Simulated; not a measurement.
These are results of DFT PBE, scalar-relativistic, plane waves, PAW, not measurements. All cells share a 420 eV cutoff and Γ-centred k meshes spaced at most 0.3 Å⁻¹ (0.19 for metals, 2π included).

These are static lattice energies at zero pressure. Larger cells and other orderings weren't all tried, so the list isn't exhaustive. For metals, differences of a few meV/atom aren't resolved. Spin–orbit coupling is left out. No run is spin-polarised.

5 distinct structures were compared, and 3 of them are shown here.

Q: Which of these relaxed structures of ScIr₂ is the lowest in energy?
A. Space group Fm-3m (No. 225), cubic, a = 6.055 Å. Sc has 8 Ir at 2.62 Å; Ir has 4 Sc at 2.62 Å and 6 Ir at 3.03 Å.
B. Space group Fd-3m (No. 227), cubic, a = 7.403 Å. Around Sc lie 12 Ir at 3.07 Å and 4 Sc at 3.21 Å; around Ir lie 6 Ir at 2.62 Å and 6 Sc at 3.07 Å.
C. Space group R-3m (No. 166), trigonal, a = 2.907 Å, c = 19.740 Å. Around Sc lie 6 Ir at 2.74 Å and 6 Sc at 2.91 Å; around Ir lie 3 Sc at 2.74 Å and 9 Ir at 2.82–2.91 Å.

A: B. The Fd-3m (No. 227) one; the nearest of the others lies 467 meV/atom higher.

Run times: 8 of the runs behind this (PBE cell relaxation) took 12 s to 9.8 min of wall time each (median 52 s), on 1 to 4 threads of various Arm Neoverse and Intel Xeon processors (where recorded). Some hosts were shared with other jobs. The program was a development build.
